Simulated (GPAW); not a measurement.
# Cs2AgBiBr6 (Fm-3m) in GPAW: a series of runs

The runs below take Cs2AgBiBr6 through equation of state, with revPBE+D3, PW91.

Program: GPAW 26.7.0. These are calculated values, not measurements. Logs are shortened: lines on timing, memory, paths and dates and some standing lists are left out, and cuts for length are marked. The log counts tension as positive stress, the text compression.

## (1) Starting point

It takes space group Fm-3m (No. 225, cubic). The conventional cell has a = 11.232 Å, b = 11.232 Å, c = 11.232 Å, α = 90.00°, β = 90.00°, γ = 90.00°. Bi (site symmetry m-3m) is surrounded by 6 Br at 2.81 Å. Cs (site symmetry -43m) has 12 Br at 3.97 Å as nearest neighbours. Around Ag (site symmetry m-3m) lie 6 Br at 2.80 Å. Around Br (site symmetry 4mm) lie 1 Ag at 2.80 Å and 1 Bi at 2.81 Å.

## (2) Equation of state, revPBE+D3

Input file run.py:

```python
from ase import Atoms
from ase.calculators.mixing import SumCalculator
from ase.eos import EquationOfState
from ase.io import Trajectory
from ase.units import GPa
from dftd3.ase import DFTD3
from gpaw import GPAW, PW

atoms = Atoms(['Bi', 'Cs', 'Cs', 'Ag', 'Br', 'Br', 'Br', 'Br', 'Br', 'Br'],
              cell=[[0.0, 5.6161, 5.6161],
                    [5.6161, 0.0, 5.6161],
                    [5.6161, 5.6161, 0.0]],
              scaled_positions=[[0.0, 0.0, 0.0],
                                [0.75, 0.75, 0.75],
                                [0.25, 0.25, 0.25],
                                [0.5, 0.5, 0.5],
                                [0.74945, 0.74945, 0.25055],
                                [0.25055, 0.25055, 0.74945],
                                [0.74945, 0.25055, 0.25055],
                                [0.74945, 0.25055, 0.74945],
                                [0.25055, 0.74945, 0.74945],
                                [0.25055, 0.74945, 0.25055]],
              pbc=True)

traj = Trajectory('eos.traj', 'w')
volumes, energies = [], []
for x in [0.94, 0.96, 0.98, 1.0, 1.02, 1.04, 1.06]:
    a = atoms.copy()
    a.set_cell(atoms.cell * x**(1 / 3), scale_atoms=True)
    calc = GPAW(mode=PW(600),
                xc='revPBE',
                kpts={'size': (3, 3, 3), 'gamma': True},
                occupations={'name': 'fermi-dirac', 'width': 0.05},
                nbands=73,
                convergence={'density': 1e-05, 'energy': 1e-05},
                maxiter=150,
                txt=f'eos-{x:.2f}.txt')
    a.calc = SumCalculator([calc, DFTD3(method='revpbe', damping='d3zero')])
    energies.append(a.get_potential_energy())
    volumes.append(a.get_volume())
    p = -a.get_stress()[:3].mean() / GPa
    calc.write(f'eos-{x:.2f}.gpw')
    traj.write(a)
    print(f'{x:.2f} {volumes[-1]:10.4f} A^3 {energies[-1]:14.6f} eV {p:9.3f} GPa', flush=True)

v0, e0, B = EquationOfState(volumes, energies, eos='birchmurnaghan').fit()
print(f'V0 = {v0:.4f} A^3, E0 = {e0:.6f} eV, B0 = {B / GPa:.2f} GPa')
```

Potentials or basis: the program's PAW data sets (release 1.2.1) made for this functional, pw.

Run with:

```console
$ OMP_NUM_THREADS=1 python run.py
```

The log of the run:

```text
__  _  _
 | _ |_)|_||  |
 |__||  | ||/\| - 26.7.0

Input parameters:
  mode=PW(ecut=600.0),
  convergence={'density': 1e-05, 'energy': 1e-05},
  kpts=MonkhorstPack(size=(3, 3, 3), gamma=True),
  maxiter=150,
  nbands=73,
  occupations=Occupations(name='fermi-dirac', width=0.05),
  xc=XC(name='revPBE')

Diagonalizing LCAO Hamiltonian
Converting LCAO to pw mode

                                 Cs

                        Br
                          Br

                  Br    Ag     Br

                      Br
                        Br

                Cs

       Bi

Atoms  # Å, Bohr magnetons
|   | symbol |        x |        y |        z |    initial magnetic moments |
|---|--------|----------|----------|----------|-----------------------------|
| 0 |     Bi | 0.000000 | 0.000000 | 0.000000 | ( 0.0000,  0.0000,  0.0000) |
| 1 |     Cs | 8.252180 | 8.252180 | 8.252180 | ( 0.0000,  0.0000,  0.0000) |
| 2 |     Cs | 2.750727 | 2.750727 | 2.750727 | ( 0.0000,  0.0000,  0.0000) |
| 3 |     Ag | 5.501454 | 5.501454 | 5.501454 | ( 0.0000,  0.0000,  0.0000) |
| 4 |     Br | 5.501454 | 5.501454 | 8.246129 | ( 0.0000,  0.0000,  0.0000) |
| 5 |     Br | 5.501454 | 5.501454 | 2.756778 | ( 0.0000,  0.0000,  0.0000) |
| 6 |     Br | 2.756778 | 5.501454 | 5.501454 | ( 0.0000,  0.0000,  0.0000) |
| 7 |     Br | 5.501454 | 8.246129 | 5.501454 | ( 0.0000,  0.0000,  0.0000) |
| 8 |     Br | 8.246129 | 5.501454 | 5.501454 | ( 0.0000,  0.0000,  0.0000) |
| 9 |     Br | 5.501454 | 2.756778 | 5.501454 | ( 0.0000,  0.0000,  0.0000) |

Unit cell  # Å
| periodic |        x |        y |        z |  lengths |    angles |
|----------|----------|----------|----------|----------|-----------|
|      yes | 0.000000 | 5.501454 | 5.501454 | 7.780230 | 60.000000 |
|      yes | 5.501454 | 0.000000 | 5.501454 | 7.780230 | 60.000000 |
|      yes | 5.501454 | 5.501454 | 0.000000 | 7.780230 | 60.000000 |

Number of symmetries: 48
Symmetry operations  # r_c * U_cc + t_c -> r_c
|    | kind |            matrix            |
|----|------|------------------------------|
|  0 |  σ   |  1, 0, 0,  1, 0,-1,  1,-1, 0 |
|  1 |  C2  |  1, 0, 0,  1,-1, 0,  1, 0,-1 |
|  2 |  E   |  1, 0, 0,  0, 1, 0,  0, 0, 1 |
|  3 |  σ   |  1, 0, 0,  0, 0, 1,  0, 1, 0 |
|  4 |  C4  |  1, 0,-1,  1, 0, 0,  1,-1, 0 |
|  5 |  S6  |  1, 0,-1,  1,-1, 0,  1, 0, 0 |
|  6 |  σ   |  1, 0,-1,  0, 1,-1,  0, 0,-1 |
|  7 |  C3  |  1, 0,-1,  0, 0,-1,  0, 1,-1 |
|  8 |  S6  |  1,-1, 0,  1, 0, 0,  1, 0,-1 |
|  9 |  C4  |  1,-1, 0,  1, 0,-1,  1, 0, 0 |
| 10 |  C3  |  1,-1, 0,  0,-1, 1,  0,-1, 0 |
| 11 |  σ   |  1,-1, 0,  0,-1, 0,  0,-1, 1 |
| 12 |  σ   |  0, 1, 0,  1, 0, 0,  0, 0, 1 |
| 13 |  C4  |  0, 1, 0,  0, 1,-1, -1, 1, 0 |
| 14 |  C3  |  0, 1, 0,  0, 0, 1,  1, 0, 0 |
| 15 |  S6  |  0, 1, 0, -1, 1, 0,  0, 1,-1 |
| 16 |  C2  |  0, 1,-1,  1, 0,-1,  0, 0,-1 |
| 17 |  σ   |  0, 1,-1,  0, 1, 0, -1, 1, 0 |
| 18 |  S4  |  0, 1,-1,  0, 0,-1,  1, 0,-1 |
| 19 |  C4  |  0, 1,-1, -1, 1, 0,  0, 1, 0 |
| 20 |  C3  |  0, 0, 1,  1, 0, 0,  0, 1, 0 |
| 21 |  σ   |  0, 0, 1,  0, 1, 0,  1, 0, 0 |
| 22 |  S6  |  0, 0, 1,  0,-1, 1, -1, 0, 1 |
| 23 |  C4  |  0, 0, 1, -1, 0, 1,  0,-1, 1 |
| 24 |  S4  |  0, 0,-1,  1, 0,-1,  0, 1,-1 |
| 25 |  C3  |  0, 0,-1,  0, 1,-1,  1, 0,-1 |
| 26 |  C2  |  0, 0,-1,  0,-1, 0, -1, 0, 0 |
| 27 |  S6  |  0, 0,-1, -1, 0, 0,  0,-1, 0 |
| 28 |  S4  |  0,-1, 1,  1,-1, 0,  0,-1, 0 |
| 29 |  C4  |  0,-1, 1,  0, 0, 1, -1, 0, 1 |
| 30 |  C2  |  0,-1, 1,  0,-1, 0,  1,-1, 0 |
| 31 |  σ   |  0,-1, 1, -1, 0, 1,  0, 0, 1 |
| 32 |  C3  |  0,-1, 0,  1,-1, 0,  0,-1, 1 |
| 33 |  S6  |  0,-1, 0,  0, 0,-1, -1, 0, 0 |
| 34 |  S4  |  0,-1, 0,  0,-1, 1,  1,-1, 0 |
| 35 |  C2  |  0,-1, 0, -1, 0, 0,  0, 0,-1 |
| 36 |  C2  | -1, 1, 0,  0, 1, 0,  0, 1,-1 |
| 37 |  S6  | -1, 1, 0,  0, 1,-1,  0, 1, 0 |
| 38 |  S4  | -1, 1, 0, -1, 0, 1, -1, 0, 0 |
| 39 |  C3  | -1, 1, 0, -1, 0, 0, -1, 0, 1 |
| 40 |  S6  | -1, 0, 1,  0, 0, 1,  0,-1, 1 |
| 41 |  C2  | -1, 0, 1,  0,-1, 1,  0, 0, 1 |
| 42 |  C3  | -1, 0, 1, -1, 1, 0, -1, 0, 0 |
| 43 |  S4  | -1, 0, 1, -1, 0, 0, -1, 1, 0 |
| 44 |  C2  | -1, 0, 0,  0, 0,-1,  0,-1, 0 |
| 45 |  i   | -1, 0, 0,  0,-1, 0,  0, 0,-1 |
| 46 |  σ   | -1, 0, 0, -1, 1, 0, -1, 0, 1 |
| 47 |  C2  | -1, 0, 0, -1, 0, 1, -1, 1, 0 |

BZ-sampling:
  Number of BZ points: 27
  Number of IBZ points: 4

  Monkhorst-Pack size: [3, 3, 3]
  Monkhorst-Pack shift: [0, 0, 0]

K-points  # in reciprocal-cell coordinates
|   |                                coordinates |     weight |
|---|--------------------------------------------|------------|
| 0 | (  0.00000000,   0.00000000,   0.00000000) | 0.03703704 |
| 1 | (  0.33333333,   0.33333333,  -0.33333333) | 0.44444444 |
| 2 | (  0.33333333,   0.33333333,   0.00000000) | 0.22222222 |
| 3 | (  0.33333333,   0.33333333,   0.33333333) | 0.29629630 |

Plane wave coefficients: 11146
Cutoff: 600.0 eV

Spin-components: 1 (collinear spins)
Bands:           73
Projectors:      52
Spin-degeneracy: 2
Datatype:        complex128

Parallelization:
  kpt:    1
  domain: 1
  band:   1

Density:
  Valence electrons: 92.0
  Components: 1
  Grid points: [45 45 45]
  Charge: 0.0  # |e|

Potential:
  Grid points: [45 45 45]

species:
  Bi:
    name:    Bismuth
    Z:       83.0
    valence: 15
    core:    68
    charge:  0.0  # [|e|]
    compensation charges:
      type: gauss
      rc: 0.38  # [Å]
      lmax: 2
    cutoffs:
      filter: 2.23  # [Å]
      core: 2.33  # [Å]
    projectors
    | kind |    occ | energy [eV] | rcut [Å] |
    |------|--------|-------------|----------|
    |   6s |  2.000 |     -14.319 |    1.286 |
    |   6p |  3.000 |      -4.519 |    1.275 |
    |   5d | 10.000 |     -27.088 |    1.349 |
    |    s |        |      12.892 |    1.286 |
    |    p |        |      22.692 |    1.275 |
    |    d |        |       0.123 |    1.349 |

    Using partial waves for Bi as LCAO basis

  Cs:
    name:    Caesium
    Z:       55.0
    valence: 9
    core:    46
    charge:  0.0  # [|e|]
    compensation charges:
      type: gauss
      rc: 0.33  # [Å]
      lmax: 2
    cutoffs:
      filter: 2.06  # [Å]
      core: 2.51  # [Å]
    projectors
    | kind |    occ | energy [eV] | rcut [Å] |
    |------|--------|-------------|----------|
    |   5s |  2.000 |     -26.706 |    1.164 |
    |   6s |  1.000 |      -2.027 |    1.164 |
    |   5p |  6.000 |     -13.536 |    1.058 |
    |    p |        |      13.676 |    1.058 |
    |    d |        |       0.000 |    1.058 |

    Using partial waves for Cs as LCAO basis

  Ag:
    name:    Silver
    Z:       47.0
    valence: 17
    core:    30
    charge:  0.0  # [|e|]
    compensation charges:
      type: gauss
      rc: 0.40  # [Å]
      lmax: 2
    cutoffs:
      filter: 2.35  # [Å]
      core: 2.19  # [Å]
    projectors
    | kind |    occ | energy [eV] | rcut [Å] |
    |------|--------|-------------|----------|
    |   5s |  1.000 |      -4.283 |    1.286 |
    |   4p |  6.000 |     -58.516 |    1.328 |
    |   5p |  0.000 |      -0.712 |    1.328 |
    |   4d | 10.000 |      -7.382 |    1.180 |
    |    s |        |      22.929 |    1.286 |
    |    d |        |      19.829 |    1.180 |

    Using partial waves for Ag as LCAO basis

  Br:
    name:    Bromine
    Z:       35.0
    valence: 7
    core:    28
    charge:  0.0  # [|e|]
    compensation charges:
      type: gauss
      rc: 0.35  # [Å]
      lmax: 2
    cutoffs:
      filter: 1.98  # [Å]
      core: 2.38  # [Å]
    projectors
    | kind |    occ | energy [eV] | rcut [Å] |
    |------|--------|-------------|----------|
    |   4s |  2.000 |     -20.063 |    1.111 |
    |   4p |  5.000 |      -7.821 |    1.111 |
    |    s |        |       7.148 |    1.111 |
    |    p |        |      19.391 |    1.111 |
    |    d |        |       0.000 |    1.111 |

    Using partial waves for Br as LCAO basis

Reference energy: -1578519.572759  # eV

eigensolver:
  PPCG
  Converge bands: occupied
  niter=2

density mixing:
  MSR1-Mixer
  Pratt-step length: 0.05
  Maximum mixing coefficient: 0.75
  Old densities: 10
  SVD Regularization: 0.005
  Good broyden scale: 1.0
  Trust region scale: 1.0
  Backstep threshold: 4.0
  History deletion threshold: 6.0
  Fourier metric: weight=20.0, sigma=0.015

occupation numbers:
  Fermi-Dirac:
    width: 0.0500  # eV

poisson solver:
  ecut: 4800.0  # eV

xc functional:
  name: revPBE with 2 nearest neighbor stencil

convergence criteria:
- Maximum integral of absolute [dens]ity change: 1e-05 electrons / valence electron
- Maximum [total energy] change in last 3 cyles: 1e-05 eV / valence electron
- Maximum integral of absolute [eigenst]ate change: 4e-08 eV^2 / valence electron
maximum number of iterations: 150

SCF iterations
|iter     | |      energy | eigst |  dens |
|---------|-|-------------|-------|-------|
|iter:   1| |  -28.080283 | -0.06 |       |
|iter:   2| |  -27.975550 | -1.94 | -1.34 |
|iter:   3| |  -27.297402 | -1.82 | -1.39 |
|iter:   4| |  -27.155984 | -2.52 | -1.73 |
|iter:   5| |  -27.158168 | -3.48 | -2.08 |
|iter:   6| |  -27.161984 | -4.29 | -2.41 |
|iter:   7| |  -27.162334 | -5.24 | -3.14 |
|iter:   8| |  -27.162400c| -6.12 | -3.63 |
|iter:   9| |  -27.162404c| -7.18 | -4.35 |
|iter:  10| |  -27.162405c| -7.98c| -4.83 |
|iter:  11| |  -27.162405c| -8.19c| -5.47c|

Converged in 11 steps
Energy contributions relative to reference atoms: (reference = -1578519.572759)

Energy contributions:
  Kinetic:         102.781108
  Coulomb:         -93.876597
  Zero:             -1.722507
  External:          0.000000
  Xc:              -34.344408
  Entropy:          -0.000000
  Spinorbit:         0.000000
  ----------------------------
  Free energy:     -27.162405
  Extrapolated:    -27.162405

dipole moment: (-42.917339, -42.917339, -42.917339)  # |e|*Ang

Fermi level: 4.325
Eigenvalues  # (at kpt = [0.000, 0.000, 0.000])
| band index |      eig [eV] | occ [0-2] |
|------------|---------------|-----------|
|          0 |       -50.401 |     2.000 |
|        ... |               |           |
|         38 |         1.791 |     2.000 |
|         39 |         1.791 |     2.000 |
|         40 |         1.791 |     2.000 |
|         41 |         2.223 |     2.000 |
|         42 |         2.223 |     2.000 |
|         43 |         2.223 |     2.000 |
[... 8 lines left out ...]
|         52 |         8.895 |     0.000 |
|         53 |         8.936 |     0.000 |
|        ... |               |           |
|         72 |        13.428 |     0.000 |

Gap: 1.901 eV
Transition (v -> c):
  (s=0, k=1, n=45, [0.33, 0.33, -0.33]) -> (s=0, k=3, n=46, [0.33, 0.33, 0.33])
Direct/indirect transitions are different
Direct gap: 2.575 eV
Transition at: (s=0, k=1, n=45, [0.33, 0.33, -0.33])

Stress tensor  # eV/Ang^3
|         x |         y |         z |
|-----------|-----------|-----------|
| -0.034762 |  0.000000 |  0.000000 |
|  0.000000 | -0.034762 |  0.000000 |
|  0.000000 |  0.000000 | -0.034762 |

# Writing to eos-0.94.gpw (mode='')
```

Run time: 13 min. Hardware: 1 thread of Arm Neoverse V1, shared host; peak memory 0.99 GiB.

What came out:

| Quantity | Value |
| --- | --- |
| Equilibrium volume | 37.45 Å³/atom (rough: see the caveat) |
| Bulk modulus at fixed shape and positions | 30 GPa (rough) |

Energy against volume, from the lowest point:
```
volume (Å³/atom)  energy (meV/atom)
          33.301              54.39
          34.010              35.96
          34.718              21.80
          35.427              11.47
          36.136               4.68
          36.844               0.95
          37.553               0.00
```

Caveat: the minimum lies near or beyond the end of the volumes run; the cell was scaled at fixed shape and fractional positions, which overstates the stiffness of a crystal with free parameters, most of all of layers and chains; spin-orbit coupling is left out, which moves the levels of the heavy elements.

[end of part 1 of 2]
